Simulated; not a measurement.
Write the native input for the program that does the following.

- Task: single point
- Functional: PBE
- Potentials or basis: built-in PAW
- Cutoff: 420 eV (not typed: the program's choice for these potentials)
- k mesh: 8 × 8 × 8
- Occupations: gaussian, width 0.022 eV
- Spin: no spin polarisation

The system is YSb.

```
Sb Y
1.0
     0.00000    3.09500    3.09500
     3.09500    0.00000    3.09500
     3.09500    3.09500    0.00000
Sb Y
1 1
Direct
  0.00000 0.00000 0.00000
  0.50000 0.50000 0.50000
```

The input as run:

input.yaml

```yaml
crystal:
  lattice:
    - [0.0, 3.095, 3.095]
    - [3.095, 0.0, 3.095]
    - [3.095, 3.095, 0.0]
  atoms:
    - { symbol: Sb, position: [0.0, 0.0, 0.0] }
    - { symbol: "Y", position: [0.5, 0.5, 0.5] }
hamiltonian:
  xc: pbe
  pseudopotentials: { kind: paw }
kpoints:
  mp_grid: { grid: [8, 8, 8] }
scf:
  occupations: { method: gaussian, width: 0.022 }
output:
  forces: true
  stress: true
  eigenvalues: true
```

Potentials or basis: built-in PAW.

Command:

```console
$ dft run input.yaml --threads 2 --pin off --max-ram 5632MiB --backend cpu --events-out ev --progress --plain --runs-dir out
```

It gave:

* Pressure: 0.4 GPa
* Band gap on the k mesh: none (metal or under the smearing width)

Wall time 0.73 s on 2 threads of Arm Neoverse V2 (shared host), peak memory 0.3 GiB.
